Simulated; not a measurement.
# Field gradients of ZrO2 with Sc replacing Zr from run to run

Cell of run 1: a supercell of ZrO2 (fluorite type, Fm-3m) built from a Materials Project structure (computed, not necessarily an observed phase), with all atoms left at the host's positions.

Space group Fm-3m (No. 225); a = 10.1803 Å.

```
site  Wyckoff  site symmetry       x       y       z
  Sc       4a           m-3m  0.0000  0.0000  0.0000
 Zr2      24d           m.mm  0.2500  0.2500  0.0000
 Zr8       4b           m-3m  0.5000  0.5000  0.5000
  O9      32f            .3m  0.1250  0.1250  0.1250
 O12      32f            .3m  0.6250  0.3750  0.3750
```

One atom of each set is listed; the run and its k-mesh use a cell of 24 atoms with edges of 7.20, 7.20, 7.20 Å.

Relaxed positions (PBE, cell held):

Sc (0.0000, 0.0000, 0.0000)
Zr2 (0.2500, 0.2500, 0.0000)
Zr8 (0.5000, 0.5000, 0.5000)
O9 (0.1266, 0.1266, 0.1266)
O12 (0.6241, 0.3759, 0.3759)

All runs are DFT with the program (plane waves and PAW, scalar-relativistic unless spin–orbit coupling is named, Γ-centred meshes, Fermi–Dirac smearing where given) in this cell, at cell charge -1.

Run 1: PBE, atoms at the host's positions; 420 eV, 3×3×3 k-points, smearing 0.01 eV.
Run 2: PBE, atoms relaxed; 420 eV, 3×3×3 k-points, smearing 0.01 eV.
Run 3: r2SCAN, at the relaxed atoms; 500 eV, 3×3×3 k-points, smearing 0.01 eV.

(1) What does each run give, and what moves the gradients most?

Answers

(1) 

```json
{"run": "1", "Zr2 V_zz (η)": "-1.40 (0.91)", "O9 V_zz (η)": "-0.52 (0.00)", "O12 V_zz (η)": "-0.019 (0.00)"}
{"run": "2", "Zr2 V_zz (η)": "1.58 (0.67)", "O9 V_zz (η)": "-0.26 (0.00)", "O12 V_zz (η)": "-0.32 (0.00)"}
{"run": "3", "Zr2 V_zz (η)": "1.58 (0.66)", "O9 V_zz (η)": "-0.32 (0.00)", "O12 V_zz (η)": "-0.33 (0.00)"}
```

V_zz in 10²¹ V/m²; 3 of the 5 sets of like atoms are followed. Against run 1, the gradient tensors on these sites move by at most 0.32 in run 2 (Zr2), 0.33 in run 3 (Zr2). Taken one at a time, the positions of the atoms (as given or relaxed) move the tensors on these sites by up to 0.32 (largest principal value of the change, on Zr2), the functional (r2SCAN with its higher cutoff) by 0.06 (O9). On some sites the largest principal value moves to another axis from run to run, and the sign of V_zz can flip with it. The defect's own atom has next to no gradient in any run.

The defect repeats with the cell of 24 atoms, so it feels its images: sites between two images don't show the values beside a lone defect, and zeros or small values of η there can come from the images' arrangement. This high-symmetry form of ZrO2 is unstable when cold, to shifts of the oxygen columns, towards the tetragonal form. The symmetry of the cell holds that distortion back, wholly or in part, and it would change the field gradients, the more the larger the distortion. A uniform background compensates the cell's charge. Without spin–orbit coupling (the program notes it for Zr) the gradients can shift by some per cent, and by up to a factor of two, as the program warns. The relaxation keeps the site symmetry m-3m of the start, so the impurity can't leave its site; a start off the site could end lower. In run 1 the atoms aren't at the calculated equilibrium (largest force 0.50 eV/Å).

Cost: 3 timed runs behind this (inputs of 24 atoms) needed 16 to 30 s of wall time each, on one thread of Arm Neoverse V2. Launch command: `dft run input.yaml --threads 1 --pin off --max-ram 2560MiB --backend cpu --events-out ev --progress --plain --runs-dir out`. The machines were shared, and the program was a development build.
